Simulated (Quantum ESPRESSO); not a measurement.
## CuO (Tenorite) under changes of volume

One of the cells (10.135 Å³/atom); the others are scaled copies at fixed shape and fractional positions:

```xyz
4
Lattice="2.3418 -1.7113 0.0000 2.3418 1.7113 0.0000 -0.8500 0.0000 5.0579" Properties=species:S:1:pos:R:3 pbc="T T T"
Cu    0.7459   -0.8557    2.5289
Cu    1.1709    0.8557    0.0000
O     1.7043    0.2793    3.7934
O     2.1293   -0.2793    1.2645
```

| Item | Value |
| --- | --- |
| Program | Quantum ESPRESSO 7.5 |
| Functional | PBEsol |
| Potentials or basis | GBRV 1.5 PBEsol |
| Cutoff | 762 eV |
| Density cutoff | 6095 eV |
| k mesh | 7 × 7 × 4 |
| Occupations | fermi-dirac, width 0.05 eV |
| Spin | no spin polarisation |

| volume (Å³/atom) | energy over the lowest point (meV/atom) | pressure (GPa) | largest force (eV/Å) |
| --- | --- | --- | --- |
| 9.527 | 16.47 | 10.6 | 0.147 |
| 9.730 | 5.52 | 5.9 | 0.224 |
| 9.932 | 0.23 | 1.6 | 0.294 |
| 10.135 | 0.00 | -2.1 | 0.359 |
| 10.338 | 4.29 | -5.6 | 0.418 |
| 10.540 | 12.60 | -8.5 | 0.472 |
| 10.743 | ? | ? | ? |

Question: What does the run at 10.743 Å³/atom give?

Answer: Energy over the lowest point 24.50 meV/atom; pressure -11.2 GPa; largest force 0.521 eV/Å.

Worked out: A Birch-Murnaghan fit of order 3 (a polynomial in V^(-2/3)) to the other rows has its minimum at 10.04 Å³/atom with B0 = V·E''(V) = 186 GPa and B' = 4.5 at fixed shape and positions, which overstates the stiffness. It gives 24.58 meV/atom at 10.743 Å³/atom, against the run's 24.50, and -dE/dV = -10.8 GPa, against -11.2.

Energies are extrapolated to zero smearing.

Caveats: the run has no spin polarisation.

Cost: 7 timed runs behind this (PBEsol single point; inputs of 4 atoms) took 65 s to 1.8 min of wall time each (median 89 s), on one thread of Arm Neoverse V1. Launch command: `OMP_NUM_THREADS=1 pw.x -in pw.in > pw.out`. The hosts were shared with other jobs, which can slow a run.
